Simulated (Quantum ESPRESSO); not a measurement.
Crystal: InTe.

```
Te In
1.0
     0.00000    3.08000    3.08000
     3.08000    0.00000    3.08000
     3.08000    3.08000    0.00000
Te In
1 1
Cartesian
  3.0800 3.0800 3.0800
  0.0000 0.0000 0.0000
```

Base run:

* Program: Quantum ESPRESSO 7.5
* Functional: PBE
* Potentials or basis: SG15 PBE 1.2
* Cutoff: 952 eV
* Density cutoff: 3810 eV
* k mesh: 8 × 8 × 8
* Occupations: fermi-dirac, width 0.05 eV
* Spin: no spin polarisation

Its results: band gap on the k mesh none (metal or under the smearing width); pressure 3.1 GPa.

The run is repeated on the same cell with these changes: functional from PBE to LDA. What comes out?

Band gap on the k mesh none (metal or under the smearing width); pressure -1.5 GPa.

LDA binds more tightly than PBE, so the same cell stands under less pressure.

Caveats: spin-orbit coupling is left out, which moves the levels of the heavy elements; the potentials were made for another functional, which shifts forces and pressure (some runs).

Wall-clock times with 2 atoms in the input: PBE band structure, 82 s; LDA band structure, 84 s. They ran on one thread of AMD EPYC 7B13 (Zen 3). Each time covers all that its run computed. The hosts were shared with other jobs.
